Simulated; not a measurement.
Here is a calculation.

The input input.yaml:

```yaml
crystal:
  lattice:
    - [2.0048454203, -5.0508365081, 0.0]
    - [2.0048454203, 5.0508365081, 0.0]
    - [0.0, 0.0, 3.77495441]
  atoms:
    - { symbol: Ge, position: [0.41049283, 0.58950717, 0.75] }
    - { symbol: Ge, position: [0.58950717, 0.41049283, 0.25] }
    - { symbol: Sc, position: [0.13699073, 0.86300927, 0.75] }
    - { symbol: Sc, position: [0.86300927, 0.13699073, 0.25] }
hamiltonian:
  xc: r2scan
  pseudopotentials: { kind: paw }
kpoints:
  mp_grid: { grid: [7, 7, 7] }
scf:
  occupations: { method: fermi_dirac, width: 0.05 }
output:
  forces: true
  stress: true
  eigenvalues: true
relax:
  f_tol: 0.01
  max_steps: 40
  cell: { stress_tol: 0.05, p_target: 20.0 }
```

Potentials or basis: built-in PAW.

Launch:

```console
$ dft run input.yaml --threads 2 --pin off --max-ram 5632MiB --backend cpu --events-out ev --progress --plain --runs-dir out
```

Estimate the band gap on the k mesh.

none (metal or under the smearing width).

Predict the relaxed volume.

16.39 Å³/atom.

The path:
```
step  energy change (eV)  largest force (eV/Å)  volume (Å³)
   1              0.0000                0.0461        76.45
   2              0.5354                0.2692        66.01
   3              0.5905                0.1133        65.50
   4              0.5774                0.0539        65.60
   5              0.5790                0.0026        65.59
   6              0.5835                0.0022        65.59
   7              0.5860                0.0003        65.57
   8              0.5860                0.0003        65.57
```

Caveat: the plane-wave basis is chosen anew once the cell has moved, so the energies of steps on either side of that aren't comparable; the PAW data sets come from PBE, with cores solved anew for the run's functional, which leaves a small shift of forces and pressure.

Timing: the r2SCAN cell relaxation behind this (4 atoms in its input) took 79 s (wall time) on 2 threads of Arm Neoverse V1, with a peak memory of 0.69 GiB. The host was shared, and the program was a development build.
